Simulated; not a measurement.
YSb:

```
CELL_PARAMETERS angstrom
0.00000 3.09500 3.09500
3.09500 0.00000 3.09500
3.09500 3.09500 0.00000
ATOMIC_POSITIONS crystal
Sb 0.00000 0.00000 0.00000
Y 0.50000 0.50000 0.50000
```

Base run:

- Program: an electronic-structure code
- Functional: LDA
- Potentials or basis: built-in PAW
- Cutoff: 420 eV (not typed: the program's choice for these potentials)
- k mesh: 8 × 8 × 8
- Occupations: fermi-dirac, width 0.05 eV
- Spin: no spin polarisation

Its results: band gap on the k mesh none (metal or under the smearing width); pressure -3.9 GPa.

**Question.** The run is repeated on the same cell with these changes: functional from LDA to PBEsol; spin from no spin polarisation to spin-orbit coupling, no magnetisation; potential files from those of the base run to others of the same set. What comes out?

**Answer.** Band gap on the k mesh none (metal or under the smearing width); pressure -2.2 GPa.

Several settings changed at once, so the effect can't be laid on one alone.

Caveats: the PAW data sets come from PBE, with cores solved anew for the run's functional, which leaves a small shift of forces and pressure; spin-orbit coupling is left out, which moves the levels of the heavy elements (some runs).

Wall-clock times with 2 atoms in the input: LDA band structure, 4 s; PBEsol band structure with spin-orbit coupling, 35 s. They ran on 2 threads of Arm Neoverse V1. Each time covers all that its run computed. The hosts were shared, and the program was a development build.
